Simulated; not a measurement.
The system is MnNi3.

```
Ni Mn
1.0
     3.59300    0.00000    0.00000
     0.00000    3.59300    0.00000
     0.00000    0.00000    3.59300
Ni Mn
3 1
Cartesian
  1.7965 1.7965 0.0000
  1.7965 0.0000 1.7965
  0.0000 1.7965 1.7965
  0.0000 0.0000 0.0000
```

Base run:

- Program: an electronic-structure code
- Functional: PBE
- Potentials or basis: built-in PAW
- Cutoff: 420 eV (not typed: the program's choice for these potentials)
- k mesh: 7 × 7 × 7
- Occupations: fermi-dirac, width 0.05 eV
- Spin: no spin polarisation

Its results: band gap on the k mesh none (metal or under the smearing width); pressure -13.3 GPa.

Problem. The run is repeated on the same cell with these changes: spin from no spin polarisation to collinear spin, ferromagnetic start. What comes out?

Solution. Band gap on the k mesh none (metal or under the smearing width); pressure -4.0 GPa; net moment 4.88 μB per cell; site moments Ni +0.57; Mn +3.22 μB.

Cost: of two timed runs behind this (PBE single point; inputs of 4 atoms), the shorter took 1.6 s of wall time and the longer 7.6 s, on 2 threads of Arm Neoverse V1. The hosts were shared with other jobs. The program was a development build.
